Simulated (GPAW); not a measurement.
The system is Rh.

```
Rh
1.0
     0.00000    1.89785    1.89785
     1.89785    0.00000    1.89785
     1.89785    1.89785    0.00000
Rh
1
Cartesian
  0.0000 0.0000 0.0000
```

```yaml
Program: GPAW 26.7.0
Task: relaxation of cell and atoms
Functional: PBEsol
Dispersion: D3(BJ)+ATM
Potentials_or_basis: PAW data sets generated in the run's folder for this functional
Cutoff: 600 eV
Basis: pw
k_mesh: 12 × 12 × 12
Occupations: fermi-dirac, width 0.05 eV
Spin: no spin polarisation
```

At the start: pressure -6.8 GPa; volume 13.67 Å³/atom.

Task: Where does the relaxation end?

Result: Over 3 steps the energy falls by 6.9 meV/atom and the volume is 13.36 Å³/atom (-2.3 %); space group Fm-3m (No. 225, to 0.05 Å).

Step by step:
| step | energy change (eV) | largest force (eV/Å) | pressure (GPa) | volume (Å³) |
| --- | --- | --- | --- | --- |
| 1 | 0.0000 | 0.0000 | -6.79 | 13.67 |
| 2 | -0.0069 | 0.0000 | 0.49 | 13.34 |
| 3 | -0.0069 | 0.0000 | -0.02 | 13.36 |

Final structure:
```
CELL_PARAMETERS angstrom
0.00000 1.88323 1.88323
1.88323 0.00000 1.88323
1.88323 1.88323 0.00000
ATOMIC_POSITIONS crystal
Rh 0.00000 0.00000 0.00000
```

Caveat: the real-space grid changes only in steps as the cell moves; pairwise dispersion overbinds metals, which lowers pressure and volume.

Cost: the GPAW run behind this took 31 s on one thread of Arm Neoverse V1. The host was shared with other jobs, which can slow a run.
